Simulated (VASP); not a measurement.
Mo3Se4:

```
CELL_PARAMETERS angstrom
4.77250 2.75540 3.73667
-4.77250 2.75540 3.73667
0.00000 -5.51081 3.73667
ATOMIC_POSITIONS crystal
Mo 0.22300 0.41290 0.54610
Mo 0.54610 0.22300 0.41290
Mo 0.41290 0.54610 0.22300
Mo 0.77700 0.58710 0.45390
Mo 0.45390 0.77700 0.58710
Mo 0.58710 0.45390 0.77700
Se 0.37920 0.12740 0.74470
Se 0.74470 0.37920 0.12740
Se 0.12740 0.74470 0.37920
Se 0.62080 0.87260 0.25530
Se 0.25530 0.62080 0.87260
Se 0.87260 0.25530 0.62080
Se 0.21370 0.21370 0.21370
Se 0.78630 0.78630 0.78630
```

| Quantity | Value |
| --- | --- |
| Program | VASP 6.6.1 |
| Task | relaxation of cell and atoms |
| Functional | PBE |
| Potentials or basis | VASP PAW PBE potentials, release 64 (Mo_sv, Se) |
| Cutoff | 520 eV |
| k mesh | 4 × 4 × 4 |
| Occupations | gaussian, width 0.1 eV |
| Spin | no spin polarisation |

At the start: pressure 2.8 GPa; volume 21.06 Å³/atom.

**Question.** How do energy, volume and symmetry change on relaxing?

**Answer.** Over 26 steps the energy falls by 7.2 meV/atom and the volume is 22.13 Å³/atom (+5.1 %); space group R-3 (No. 148, to 0.05 Å).

The path:
```
step  energy change (eV)  largest force (eV/Å)  pressure (GPa)  volume (Å³)
   1              0.0000                0.1788            2.76       294.83
   2              0.0840                0.7293           -3.92       310.55
   3             -0.0517                0.2325            0.02       300.69
   4             -0.0694                0.1473            0.03       302.17
   5             -0.0801                0.1325            0.08       304.30
   6             -0.0803                0.1420            0.09       304.56
   7             -0.0872                0.1041           -0.04       305.97
   8             -0.0878                0.1640           -0.09       306.52
   9             -0.0935                0.0788            0.20       306.94
  10             -0.0950                0.0852            0.44       307.26
  11             -0.0979                0.0500            0.06       308.64
  12             -0.0982                0.0469           -0.09       309.23
  13             -0.0988                0.0397           -0.06       309.34
  14             -0.0994                0.0345           -0.03       309.53
  15             -0.0991                0.0539            0.05       309.91
  16             -0.0995                0.0375            0.00       309.67
  17             -0.0998                0.0286            0.00       309.72
  18             -0.0999                0.0256           -0.01       309.78
  19             -0.1003                0.0197            0.01       309.76
  20             -0.1005                0.0187            0.05       309.73
  21             -0.1006                0.0345            0.11       309.69
  22             -0.1007                0.0273            0.09       309.71
  23             -0.1008                0.0197            0.00       309.90
  24             -0.1008                0.0169           -0.04       309.99
  25             -0.1009                0.0129           -0.03       309.93
  26             -0.1010                0.0073            0.00       309.76
```

Final structure:
```xyz
14
Lattice="4.8480 2.7990 3.8046 -4.8480 2.7990 3.8046 0.0000 -5.5980 3.8046" Properties=species:S:1:pos:R:3 pbc="T T T"
Mo   -0.8917   -1.2638    4.5355
Mo    1.5403   -0.1403    4.5355
Mo   -0.6486    1.4041    4.5355
Mo    0.8917    1.2638    6.8783
Mo   -1.5403    0.1403    6.8783
Mo    0.6486   -1.4041    6.8783
Se    1.2538   -2.7216    4.7691
Se    1.7301    2.4466    4.7691
Se   -2.9839    0.2750    4.7691
Se   -1.2538    2.7216    6.6448
Se   -1.7301   -2.4466    6.6448
Se    2.9839   -0.2750    6.6448
Se    0.0000    0.0000    2.5055
Se    0.0000    0.0000    8.9084
```

The PBE cell relaxation behind this (14 atoms in its input) took 18 min of wall time on 4 MPI ranks of Intel Xeon 6975P-C (Granite Rapids). Command: `mpirun -np 4 vasp_std > vasp.out`. The host was shared with other jobs.
